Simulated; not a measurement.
# VIr: magnetic states

The task, for VIr: make a base run at the listed cell, then find which magnetic order is lowest.

Program: an electronic-structure code. Level of theory: DFT PBEsol, scalar-relativistic, plane waves, PAW. These are calculated values, not measurements.

### Step 1. The structure to begin with

It takes space group P4/mmm (No. 123, tetragonal). The conventional cell has a = 2.770 Å, b = 2.770 Å, c = 3.651 Å, α = 90.00°, β = 90.00°, γ = 90.00°. V (site symmetry 4/mmm) is surrounded by 8 Ir at 2.68 Å and 4 V at 2.77 Å. Ir (site symmetry 4/mmm) is surrounded by 8 V at 2.68 Å and 4 Ir at 2.77 Å.

Structure file:

```xyz
2
Lattice="2.7697 0.0000 0.0000 0.0000 2.7697 0.0000 0.0000 0.0000 3.6510" Properties=species:S:1:pos:R:3 pbc="T T T"
V     1.3849    1.3849    1.8255
Ir    0.0000    0.0000    0.0000
```

The structure comes from the Crystallography Open Database; it is used as listed.

### Step 2. Quick check of gap, pressure and forces

Input file input.yaml:

```yaml
crystal:
  lattice:
    - [2.7697372619, 0.0, 0.0]
    - [0.0, 2.7697372619, 0.0]
    - [0.0, 0.0, 3.651]
  atoms:
    - { symbol: V, position: [0.5, 0.5, 0.5], spin: 2.0 }
    - { symbol: Ir, position: [0.0, 0.0, 0.0] }
basis:
  ecutwfc: 420
kpoints:
  mp_grid: { grid: [6, 6, 6] }
hamiltonian:
  xc: pbesol
scf:
  occupations: { method: gaussian, width: 0.1 }
output:
  forces: true
  stress: true
  eigenvalues: true
  populations: true
magnetization:
  spin_polarized: true
```

On the command line:

```console
> dft run input.yaml --threads 1 --pin off --max-ram 2560MiB --backend cpu --events-out ev --progress --plain --runs-dir out
```

Log, shortened:

```text
[...]
SCF converged after 13 iterations
Magnetization: 0.4005 μB (15.2002 up, 14.7998 down)
Absolute magnetization: 0.4049 μB (∫|ρ↑−ρ↓|, with the PAW one-centre terms)
Spin contamination: 0.0074 ħ² per cell (⟨S²⟩ above its minimum at these occupations)
Per-site moments (μB) at R_I (Å): [(0.34493433428577547, 1.1044045236911577), (0.013156960138213608, 1.1044045236911577)]
Free energy (F): -14685.277665 eV
[...]
E sigma→0 (E₀):  -14685.270507 eV
Entropy (-TS):   -0.014314 eV (-7.157 meV/atom)
Fermi energy:    20.781882 eV
[...]
--- Forces (eV/Å), atoms counted from 1 ---
  atom   1  V      0.00000000    -0.00000000    -0.00000000
  atom   2  Ir    -0.00000000     0.00000000     0.00000000
[...]
--- Stress (GPa, compression-positive) ---
      -12.182859      -0.000000       0.000000
       -0.000000     -12.182859      -0.000000
        0.000000      -0.000000      -7.611835
  P = ⅓ Tr σ = -10.6592 GPa (-106.592 kbar)
--- Band table (eV; the first three rows and the last of 80) ---
  k-point 0 ↑: bands = ["-71.4412", "-43.5610", "-28.2773", "-28.1381", "-28.1381", "-17.5438", "-17.2787", "-17.2787", "11.6885", "14.9094", "15.1059", "18.5969", "18.5969", "20.0228", "20.4719", "21.7761", "23.0179", "23.3909", "23.3909", "24.4535"]
[...]
--- Löwdin populations: 2 sites ---
  site symbol       q [e]    m [muB]
     0      V     12.7566     0.3940
     1     Ir     16.8994     0.0051
  spilling = 0.011466 (of n_electrons = 30.000000)
```

Run time: 5.7 s. Hardware: 1 thread of Arm Neoverse V1, shared host; peak memory 0.33 GiB.

Site by site:

| atom | moment in the atom's sphere (μB) | Löwdin electrons |
| --- | --- | --- |
| V1 | 0.34 | 12.76 |
| Ir2 | 0.01 | 16.90 |

The Löwdin counts miss 0.34 of the 30 electrons, which the atomic orbitals do not span, so they are no charges.

Read-out: pressure -10.7 GPa, largest force 0.00 eV/Å, gap on this mesh none (metal). By this gap the next run takes a mesh of 16×16×12.

### Step 3. Base run on a denser mesh

input.yaml, as its differences from that of step 2:

```diff
@@ -6,3 +6,3 @@
   atoms:
-    - { symbol: V, position: [0.5, 0.5, 0.5], spin: 2.0 }
+    - { symbol: V, position: [0.5, 0.5, 0.5], spin: 0.38 }
     - { symbol: Ir, position: [0.0, 0.0, 0.0] }
@@ -11,3 +11,3 @@
 kpoints:
-  mp_grid: { grid: [6, 6, 6] }
+  mp_grid: { grid: [16, 16, 12] }
 hamiltonian:
@@ -21,2 +21,6 @@
   populations: true
+  write_density: true
+  write_potential: true
+  elf: true
+  volumetric_format: npy
 magnetization:
```

On the command line:

```console
> dft run input.yaml --threads 1 --pin off --max-ram 2560MiB --backend cpu --events-out ev --progress --plain --runs-dir out
```

Log, shortened:

```text
Warning: RAYON_NUM_THREADS=1 ignored (pool sized by the plan → 1); use --threads N
[...]
Pseudopotentials: kind: paw
Pseudopotential: V, paw, valence charge 13, recommended cutoff 420 eV (normal), V.paw
Pseudopotential: Ir, paw, valence charge 17, recommended cutoff 420 eV (normal), Ir.paw
Functional definition: PBEsol
[...]
Crystal: 2 atoms, lattice volume = 28.008 Å³
Basis set: ecut = 420 eV, 545 PW (Γ), exchange–correlation on 40×40×50 points (8 copies of the dense FFT grid, shifted against one another)
Bands: 20, of which v1, the nominal top of the filled ones, is band 15 counted from 1 (14 counted from 0)
Symmetry: 16 space group operations
Space group: P4/mmm (ITA 123), of the structure as read, at distance tolerance 3.0e-5 Å
Magnetic group: BNS 123.339 (UNI 999), of the structure as read, at distance tolerance 3.0e-5 Å
k-points: 315 of 3072
[...]
Starting moments: Σ|m| = 0.38 μB on 1 of 2 sites
[...]
WARN: the starting moments were not kept: the SCF closed with an absolute magnetisation of 7.4e-7 μB, where they sum to 0.38 μB in size (1 site). That is at most 0.1 of that sum. Measured as dr2_m measures the in/out step, that magnetisation stands 2.4e-13 eV from none, at or under the [...]
SCF converged after 13 iterations
Magnetization: 0.0000 μB (15.0000 up, 15.0000 down)
Absolute magnetization: 0.0000 μB (∫|ρ↑−ρ↓|, with the PAW one-centre terms)
Spin contamination: 0.0000 ħ² per cell (⟨S²⟩ above its minimum at these occupations)
Per-site moments (μB) at R_I (Å): [(5.345071784542416e-7, 1.1044045236911577), (-9.70150171580651e-8, 1.1044045236911577)]
Free energy (F): -14685.289145 eV
[...]
E sigma→0 (E₀):  -14685.284303 eV
Entropy (-TS):   -0.009685 eV (-4.843 meV/atom)
Fermi energy:    20.704868 eV
[...]
--- Forces (eV/Å), atoms counted from 1 ---
  atom   1  V      0.00000000    -0.00000000    -0.00000000
  atom   2  Ir    -0.00000000     0.00000000     0.00000000
[...]
--- Stress (GPa, compression-positive) ---
      -11.981062      -0.000000       0.000000
       -0.000000     -11.981062      -0.000000
        0.000000      -0.000000      -9.451936
  P = ⅓ Tr σ = -11.1380 GPa (-111.380 kbar)
--- Band table (eV; the first three rows and the last of 630) ---
[... band rows left out ...]
[...]
--- Löwdin populations: 2 sites ---
  site symbol       q [e]    m [muB]
     0      V     12.7558     0.0000
     1     Ir     16.8842    -0.0000
  spilling = 0.012000 (of n_electrons = 30.000000)
```

It took 36 s on 1 thread of Arm Neoverse V1, shared host; peak memory 0.54 GiB.

By site:

| atom | Löwdin electrons |
| --- | --- |
| V1 | 12.76 |
| Ir2 | 16.88 |

The Löwdin counts miss 0.36 of the 30 electrons, which the atomic orbitals do not span, so they are no charges.

Density in a lattice plane of the grid's cell (edges 2.77 and 3.65 Å, at 0.000 of the third edge), which holds Ir.

Values in e/Å³, 12 rows by 10 columns:
```
8.40 7.33 4.15 1.36 0.55 0.39 0.55 1.36 4.15 7.33
4.69 3.72 1.90 0.76 0.42 0.34 0.42 0.76 1.90 3.72
1.28 1.06 0.69 0.44 0.33 0.29 0.33 0.44 0.69 1.06
0.42 0.39 0.34 0.30 0.27 0.26 0.27 0.30 0.34 0.39
0.24 0.23 0.23 0.24 0.25 0.25 0.25 0.24 0.23 0.23
0.20 0.20 0.21 0.22 0.24 0.25 0.24 0.22 0.21 0.20
0.24 0.23 0.23 0.24 0.25 0.25 0.25 0.24 0.23 0.23
0.42 0.39 0.34 0.30 0.27 0.26 0.27 0.30 0.34 0.39
1.28 1.06 0.69 0.44 0.33 0.29 0.33 0.44 0.69 1.06
4.69 3.72 1.90 0.76 0.42 0.34 0.42 0.76 1.90 3.72
8.40 7.33 4.15 1.36 0.55 0.39 0.55 1.36 4.15 7.33
8.94 8.53 5.37 1.76 0.62 0.42 0.62 1.76 5.37 8.53
```
Columns run along the first of these edges and rows up along the second, over one cell in 10 and 12 even steps from the bottom left corner. Atoms in the plane (fractional): Ir at (0.00, 0.00).

ELF in the same plane.

Ten even steps from '0' (0.28) to '9' (0.66):
```
368984001210048986
899972001210027999
998741002320014789
665320112321102356
221111223332211112
000112233333221100
001122222222222110
111122111111122111
111111000000011111
111110000000001111
111111000000011111
111122111111122111
001122222222222110
000112233333221100
221111223332211112
665320112321102356
998741002320014789
899972001210027999
368984001210048986
037984101210148973
```
Columns run along the first of these edges and rows up along the second, over one cell in 18 and 20 even steps from the bottom left corner. Atoms in the plane (fractional): Ir at (0.00, 0.00).

Both are smooth fields of the valence electrons: close to the nuclei they are not physical.

This run gives -7342.6422 eV/atom at zero smearing, pressure -11.14 GPa and no gap on the mesh. The moments have vanished. The log warns that the starting moments were lost.

### Step 4. Start: no spin polarisation

Input file input.yaml:

```yaml
crystal:
  lattice:
    - [2.7697372619, 0.0, 0.0]
    - [0.0, 2.7697372619, 0.0]
    - [0.0, 0.0, 3.651]
  atoms:
    - { symbol: V, position: [0.5, 0.5, 0.5] }
    - { symbol: Ir, position: [0.0, 0.0, 0.0] }
basis:
  ecutwfc: 420
kpoints:
  mp_grid: { grid: [16, 16, 12] }
hamiltonian:
  xc: pbesol
scf:
  occupations: { method: gaussian, width: 0.1 }
  lower_state_search: "off"
output:
  forces: true
  stress: true
  eigenvalues: true
```

On the command line:

```console
> dft run input.yaml --threads 1 --pin off --max-ram 2560MiB --backend cpu --events-out ev --progress --plain --runs-dir out
```

Log, shortened:

```text
Warning: RAYON_NUM_THREADS=1 ignored (pool sized by the plan → 1); use --threads N
[...]
[... 4 set-up lines as earlier in the session ...]
[...]
Crystal: 2 atoms, lattice volume = 28.008 Å³
Basis set: ecut = 420 eV, 545 PW (Γ), exchange–correlation on 40×40×50 points (8 copies of the dense FFT grid, shifted against one another)
Bands: 19, of which v1, the nominal top of the filled ones, is band 15 counted from 1 (14 counted from 0)
[... 2 set-up lines as earlier in the session ...]
k-points: 315 of 3072
[...]
SCF iter   1: F=—  HF=-14685.291647 eV  |F-HF|=—  |Δ(HF+E_count)|=         —  Δρ=1.00e-2  dr2=3.00e-2  ethr=1.77e-3  ⟨swp⟩=4.4  Hψ=22778  notcnv=0
[...]
SCF iter   6: F=-14685.289145 eV  HF=-14685.289145 eV  |F-HF|=8.43e-9  |Δ(HF+E_count)|=   1.85e-7  Δρ=8.15e-6  dr2=1.39e-8  ethr=3.33e-10  ⟨swp⟩=5.3  Hψ=23740  notcnv=0
[...]
SCF converged after 6 iterations
Free energy (F): -14685.289145 eV
[...]
E sigma→0 (E₀):  -14685.284303 eV
Entropy (-TS):   -0.009685 eV (-4.842 meV/atom)
Fermi energy:    20.704863 eV
[...]
--- Forces (eV/Å), atoms counted from 1 ---
  atom   1  V      0.00000000    -0.00000000    -0.00000000
  atom   2  Ir    -0.00000000     0.00000000     0.00000000
[...]
--- Stress (GPa, compression-positive) ---
      -11.980823      -0.000000       0.000000
       -0.000000     -11.980823      -0.000000
        0.000000      -0.000000      -9.452066
  P = ⅓ Tr σ = -11.1379 GPa (-111.379 kbar)
--- Band table (eV; the first three rows and the last of 315) ---
  k-point 0: bands = ["-71.4694", "-43.4139", "-28.3207", "-28.1533", "-28.1533", "-17.4024", "-17.1287", "-17.1287", "11.7207", "14.9383", "15.1337", "18.6148", "18.6148", "20.1940", "20.4855", "21.8951", "23.1040", "23.4720", "23.4720"]
[...]
```

Wall time 8.2 s (1 thread of Arm Neoverse V1, shared host); peak memory 0.42 GiB.

Result: -7342.6422 eV/atom at zero smearing, pressure -11.14 GPa and no gap on the mesh.

### Step 5. Start: large parallel starting moments

input.yaml, as its differences from that of step 4:

```diff
@@ -6,3 +6,3 @@
   atoms:
-    - { symbol: V, position: [0.5, 0.5, 0.5] }
+    - { symbol: V, position: [0.5, 0.5, 0.5], spin: 3.5 }
     - { symbol: Ir, position: [0.0, 0.0, 0.0] }
@@ -21 +21,8 @@
   eigenvalues: true
+  populations: true
+  write_density: true
+  write_potential: true
+  elf: true
+  volumetric_format: npy
+magnetization:
+  spin_polarized: true
```

On the command line:

```console
> dft run input.yaml --threads 1 --pin off --max-ram 2560MiB --backend cpu --events-out ev --progress --plain --runs-dir out
```

Log, shortened:

```text
Warning: RAYON_NUM_THREADS=1 ignored (pool sized by the plan → 1); use --threads N
[...]
[... 4 set-up lines as earlier in the session ...]
[...]
Crystal: 2 atoms, lattice volume = 28.008 Å³
Basis set: ecut = 420 eV, 545 PW (Γ), exchange–correlation on 40×40×50 points (8 copies of the dense FFT grid, shifted against one another)
Bands: 21, of which v1, the nominal top of the filled ones, is band 15 counted from 1 (14 counted from 0)
[... 2 set-up lines as earlier in the session ...]
Magnetic group: BNS 123.339 (UNI 999), of the structure as read, at distance tolerance 3.0e-5 Å
k-points: 315 of 3072
[...]
Starting moments: Σ|m| = 3.5 μB on 1 of 2 sites
[...]
WARN: the starting moments were not kept: the SCF closed with an absolute magnetisation of 2.3e-6 μB, where they sum to 3.5 μB in size (1 site). That is at most 0.1 of that sum. Measured as dr2_m measures the in/out step, that magnetisation stands 2.6e-12 eV from none, at or under the [...]
SCF converged after 25 iterations
Magnetization: 0.0000 μB (15.0000 up, 15.0000 down)
Absolute magnetization: 0.0000 μB (∫|ρ↑−ρ↓|, with the PAW one-centre terms)
Spin contamination: 0.0000 ħ² per cell (⟨S²⟩ above its minimum at these occupations)
Per-site moments (μB) at R_I (Å): [(1.6659005580009607e-6, 1.1044045236911577), (3.1271542638205023e-7, 1.1044045236911577)]
Free energy (F): -14685.289145 eV
[...]
E sigma→0 (E₀):  -14685.284303 eV
Entropy (-TS):   -0.009685 eV (-4.843 meV/atom)
Fermi energy:    20.704868 eV
[...]
--- Forces (eV/Å), atoms counted from 1 ---
  atom   1  V      0.00000000    -0.00000000    -0.00000000
  atom   2  Ir    -0.00000000     0.00000000     0.00000000
[...]
--- Stress (GPa, compression-positive) ---
      -11.981064      -0.000000       0.000000
       -0.000000     -11.981064      -0.000000
        0.000000      -0.000000      -9.451937
  P = ⅓ Tr σ = -11.1380 GPa (-111.380 kbar)
--- Band table (eV; the first three rows and the last of 630) ---
[... band rows left out ...]
[...]
--- Löwdin populations: 2 sites ---
  site symbol       q [e]    m [muB]
     0      V     12.7558     0.0000
     1     Ir     16.8842     0.0000
  spilling = 0.012000 (of n_electrons = 30.000000)
```

Run time: 63 s. Hardware: 1 thread of Arm Neoverse V1, shared host; peak memory 0.54 GiB.

By site:

| atom | Löwdin electrons |
| --- | --- |
| V1 | 12.76 |
| Ir2 | 16.88 |

The Löwdin counts miss 0.36 of the 30 electrons, which the atomic orbitals do not span, so they are no charges.

Density in a lattice plane of the grid's cell (edges 2.77 and 3.65 Å, at 0.000 of the third edge), which holds Ir.

Ten even steps from ' ' (0.20 e/Å³) to '@' (9.00 e/Å³):
```
@@@@%%**==::..          ..::==**%%@@
%%%%##++--..              ..--++##%%
**++==--..                  ..--==++
--::::..                      ..::::
....                              ..
                                    
                                    
                                    
                                    
                                    
                                    
                                    
                                    
                                    
....                              ..
--::::..                      ..::::
**++==--..                  ..--==++
%%%%##++--..              ..--++##%%
@@@@%%**==::..          ..::==**%%@@
@@@@@@##==::..          ..::==##@@@@
```
Columns run along the first of these edges and rows up along the second, over one cell in 18 and 20 even steps from the bottom left corner. Atoms in the plane (fractional): Ir at (0.00, 0.00).

ELF in the same plane.

Values, 12 rows by 10 columns:
```
0.55 0.63 0.60 0.36 0.30 0.39 0.30 0.36 0.60 0.63
0.63 0.60 0.46 0.31 0.33 0.40 0.33 0.31 0.46 0.60
0.37 0.35 0.33 0.34 0.39 0.42 0.39 0.34 0.33 0.35
0.29 0.32 0.36 0.39 0.39 0.38 0.39 0.39 0.36 0.32
0.33 0.34 0.35 0.34 0.32 0.32 0.32 0.34 0.35 0.34
0.33 0.33 0.32 0.31 0.29 0.29 0.29 0.31 0.32 0.33
0.33 0.34 0.35 0.34 0.32 0.32 0.32 0.34 0.35 0.34
0.29 0.32 0.36 0.39 0.39 0.38 0.39 0.39 0.36 0.32
0.37 0.35 0.33 0.34 0.39 0.42 0.39 0.34 0.33 0.35
0.63 0.60 0.46 0.31 0.33 0.40 0.33 0.31 0.46 0.60
0.55 0.63 0.60 0.36 0.30 0.39 0.30 0.36 0.60 0.63
0.28 0.52 0.63 0.40 0.29 0.39 0.29 0.40 0.63 0.52
```
Columns run along the first of these edges and rows up along the second, over one cell in 10 and 12 even steps from the bottom left corner. Atoms in the plane (fractional): Ir at (0.00, 0.00).

Both are smooth fields of the valence electrons: close to the nuclei they are not physical.

This run gives -7342.6422 eV/atom at zero smearing, pressure -11.14 GPa and no gap on the mesh. The moments have vanished. The log warns that the starting moments were lost.

### Step 6. Start: antiferromagnetic, doubled cell, propagation vector (0, 0, 1/2)

Input file input.yaml:

```yaml
crystal:
  lattice:
    - [2.7697372619, 0.0, 0.0]
    - [0.0, 2.7697372619, 0.0]
    - [0.0, 0.0, 7.302]
  atoms:
    - { symbol: V, position: [0.5, 0.5, 0.25], spin: 2.0 }
    - { symbol: Ir, position: [0.0, 0.0, 0.0] }
    - { symbol: V, position: [0.5, 0.5, 0.75], spin: -2.0 }
    - { symbol: Ir, position: [0.0, 0.0, 0.5] }
basis:
  ecutwfc: 420
kpoints:
  mp_grid: { grid: [16, 16, 6] }
hamiltonian:
  xc: pbesol
scf:
  occupations: { method: gaussian, width: 0.1 }
  lower_state_search: "off"
output:
  forces: true
  stress: true
  eigenvalues: true
  populations: true
magnetization:
  spin_polarized: true
```

On the command line:

```console
> dft run input.yaml --threads 1 --pin off --max-ram 2560MiB --backend cpu --events-out ev --progress --plain --runs-dir out
```

Log, shortened:

```text
Warning: RAYON_NUM_THREADS=1 ignored (pool sized by the plan → 1); use --threads N
[...]
[... 4 set-up lines as earlier in the session ...]
[...]
Crystal: 4 atoms, lattice volume = 56.017 Å³
Basis set: ecut = 420 eV, 1109 PW (Γ), exchange–correlation on 40×40×100 points (8 copies of the dense FFT grid, shifted against one another)
Bands: 39, of which v1, the nominal top of the filled ones, is band 30 counted from 1 (29 counted from 0)
[... 1 set-up line as earlier in the session ...]
Space group: P4/mmm (ITA 123), of the structure as read, at distance tolerance 3.8e-5 Å
Magnetic group: BNS 123.348 (UNI 1008), of the structure as read, at distance tolerance 3.8e-5 Å
k-points: 180 of 1536
[...]
Starting moments: Σ|m| = 4 μB on 2 of 4 sites
Starting magnetic order: antiferromagnet; a translation exchanges its spin sublattices: spin-degenerate at every k-point
[...]
WARN: the starting moments were not kept: the SCF closed with an absolute magnetisation of 3.9e-6 μB, where they sum to 4 μB in size (2 sites). That is at most 0.1 of that sum. Measured as dr2_m measures the in/out step, that magnetisation stands 4.3e-12 eV from none, at or under the [...]
Per-site moments (μB) at R_I (Å): [(1.3590887812010853e-6, 1.1044045236911577), (5.901632802472646e-16, 1.1044045236911577), (-1.3590887812010853e-6, 1.1044045236911577), (-5.901632789103833e-16, 1.1044045236911577)]
Free energy (F): -29370.578291 eV
[...]
E sigma→0 (E₀):  -29370.568606 eV
Entropy (-TS):   -0.019370 eV (-4.843 meV/atom)
Fermi energy:    20.704871 eV
[...]
--- Forces (eV/Å), atoms counted from 1 ---
  atom   1  V      0.00000000    -0.00000000    -0.00000000
  atom   2  Ir     0.00000000     0.00000000    -0.00000000
  atom   3  V      0.00000000    -0.00000000     0.00000000
  atom   4  Ir     0.00000000     0.00000000     0.00000000
[...]
--- Stress (GPa, compression-positive) ---
      -11.981001      -0.000000      -0.000000
       -0.000000     -11.981001       0.000000
       -0.000000       0.000000      -9.451885
  P = ⅓ Tr σ = -11.1380 GPa (-111.380 kbar)
--- Band table (eV; the first three rows and the last of 360) ---
[...]
--- Löwdin populations: 4 sites ---
  site symbol       q [e]    m [muB]
     0      V     12.7558     0.0000
     1     Ir     16.8842    -0.0000
     2      V     12.7558    -0.0000
     3     Ir     16.8842    -0.0000
  spilling = 0.012000 (of n_electrons = 60.000000)
```

Wall time 56 s (1 thread of Arm Neoverse V1, shared host); peak memory 0.67 GiB.

Read-out: -7342.6422 eV/atom at zero smearing, pressure -11.14 GPa and no gap on the mesh. The moments have vanished. The log warns that the starting moments were lost.

### Step 7. Which state is lowest

All runs keep the base geometry. A propagation vector, in units of the reciprocal vectors, doubles the cell. Energies are extrapolated to zero smearing. Site moments are spin moments in atom-centred spheres that scale with the neighbour distance.

| start | ends | energy above the lowest (meV/atom) | site moments (μB) | gap on the mesh (eV) | pressure (GPa) | CPU time |
| --- | --- | --- | --- | --- | --- | --- |
| no spin | non-magnetic (imposed) | 0.00 | none | metal | -11.1 | 8.2 s |
| large parallel starting moments | non-magnetic | 0.00 | none over 0.05 | metal | -11.1 | 63 s |
| antiferromagnetic, doubled cell, propagation vector (0, 0, 1/2) | non-magnetic | 0.00 | none over 0.05 | metal | -11.1 | 56 s |

### Step 8. Results

```
      quantity                                                            value
      base run  pressure -11.1 GPa, largest force 0.00 eV/Å, no gap on the mesh
magnetic state                        non-magnetic from all starts in the table
```

All starts in the table end without moments: as far as tried, the cell is non-magnetic at this level. The listed cell is far from this method's equilibrium (-11.1 GPa, forces up to 0.00 eV/Å), so its values are not those of the relaxed crystal. The runs treat Ir without spin-orbit coupling.
